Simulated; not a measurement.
GeI₂ (started from an entry of an open crystallographic database), relaxed with r2SCAN+rVV10 in a plane-wave code. The symmetry is P-3m1 (No. 164, trigonal); a = 4.224 Å, c = 6.883 Å in the conventional setting, 35.46 Å³ an atom. Ge is surrounded by 6 I at 3.00 Å; I is surrounded by 3 Ge at 3.00 Å.

The axes x, y and z are those of this cell:
```xyz
3
Lattice="4.2244 0.0000 0.0000 -2.1122 3.6585 0.0000 0.0000 0.0000 6.8833" Properties=species:S:1:pos:R:3 pbc="T T T"
Ge    0.0000    0.0000    0.0000
I     0.0000    2.4390    1.7464
I     2.1122    1.2195    5.1369
```

Unstrained: With PBE the valence top lies at k = (-0.151, 0, -0.294) and the conduction bottom at A, 1.917 eV higher; the smallest vertical gap, at A, is 1.959 eV. With r2SCAN the valence top lies at k = (-0.151, 0, -0.294) and the conduction bottom at A, 2.216 eV higher; the smallest vertical gap, at A, is 2.236 eV. Least and direct gap differ so little that the kind isn't settled. With HSE06 the valence top lies at k = (-0.151, 0, -0.294) and the conduction bottom at A, 2.584 eV higher; the smallest vertical gap, at A, is 2.611 eV. Meshes: PBE 12×12×4, r2SCAN 12×12×4, HSE06 6×6×4. Strains are changes of length per length. After each strain the atoms were relaxed again with r2SCAN+rVV10 in this cell and within any symmetry left, so distortions that break it or need a larger cell weren't tested; points keep the names that they have in the unstrained zone. Calculated for a static, non-magnetic cell.

Problem. Estimate what epitaxial +3.83 % in the xy plane, free normal strain -2.86 % does to the gap.

Solution. PBE: the gap goes from 1.917 to 1.697 eV (-0.220 eV); the edges go from (-0.151, 0, -0.294) → A to H → A. r2SCAN: the gap goes from 2.216 to 1.960 eV (-0.256 eV); the edges go from (-0.151, 0, -0.294) → A to H → A. HSE06: the gap goes from 2.584 to 2.354 eV (-0.230 eV); the edges go from (-0.151, 0, -0.294) → A to H → A.

Problem. Apply uniaxial -2.69 % along z, other directions held. How far does the gap move, against the unstrained cell?

Solution. PBE: the gap goes from 1.917 to 1.857 eV (-0.060 eV); the edges go from (-0.151, 0, -0.294) → A to (-0.031, 0.016, -1/2) → A. r2SCAN: the gap goes from 2.216 to 2.130 eV (-0.086 eV); it turns from indirect ((-0.151, 0, -0.294) → A) to direct (A); least and direct gap lie within 0.04 eV, so its kind isn't settled. HSE06: the gap goes from 2.584 to 2.502 eV (-0.082 eV); it turns from indirect ((-0.151, 0, -0.294) → A) to direct (A); least and direct gap lie within 0.04 eV, so its kind isn't settled.

Problem. Estimate what biaxial -2.18 % in x and y, z held does to the gap.

Solution. PBE: the gap goes from 1.917 to 1.920 eV (+0.003 eV); the edges go from (-0.151, 0, -0.294) → A to (-0.062, 0, -0.484) → A. r2SCAN: the gap goes from 2.216 to 2.213 eV (-0.003 eV); the edges go from (-0.151, 0, -0.294) → A to (-0.062, 0, -0.484) → A. HSE06: the gap goes from 2.584 to 2.557 eV (-0.027 eV); the edges go from (-0.151, 0, -0.294) → A to (-0.062, 0, -0.484) → A.

Problem. Apply isotropic +2.73 % on every length. How far does the gap move, against the unstrained cell?

Solution. PBE: the gap goes from 1.917 to 1.920 eV (+0.003 eV); the edges go from (-0.151, 0, -0.294) → A to (-0.005, 0.182, -0.245) → A. r2SCAN: the gap goes from 2.216 to 2.205 eV (-0.011 eV); the edges go from (-0.151, 0, -0.294) → A to (-0.005, 0.182, -0.245) → A. HSE06: the gap goes from 2.584 to 2.600 eV (+0.016 eV); the edges go from (-0.151, 0, -0.294) → A to (-0.005, 0.182, -0.245) → A.

Spin-orbit coupling is left out, which matters wherever the heavy atoms make up the band edges.

Where an edge lies off the special points, it is a point of the mesh or the k point where a search put PBE's edge or least direct gap, reused for the other functionals, whose own edges may lie a little apart.

Coordinates of k points refer to the reciprocal vectors of the primitive cell of the runs.

The meshes of the hybrids are coarse, so their gaps aren't converged to the digits shown.

Wall-clock times with 3 atoms in the input: PBE single point (5 runs), 3.4 to 4.3 s each; r2SCAN single point (5 runs), 8.1 to 10 s each; HSE06 single point (5 runs), 91 to 99 s each. They ran on 4 threads of Arm Neoverse V1. Launch command: `dft run input.yaml --threads 4 --pin off --max-ram 4608MiB --backend cpu --events-out ev --progress --plain --runs-dir out`. The times give a sense of scale, and aren't a controlled comparison. The hosts were shared, and the program was a development build.
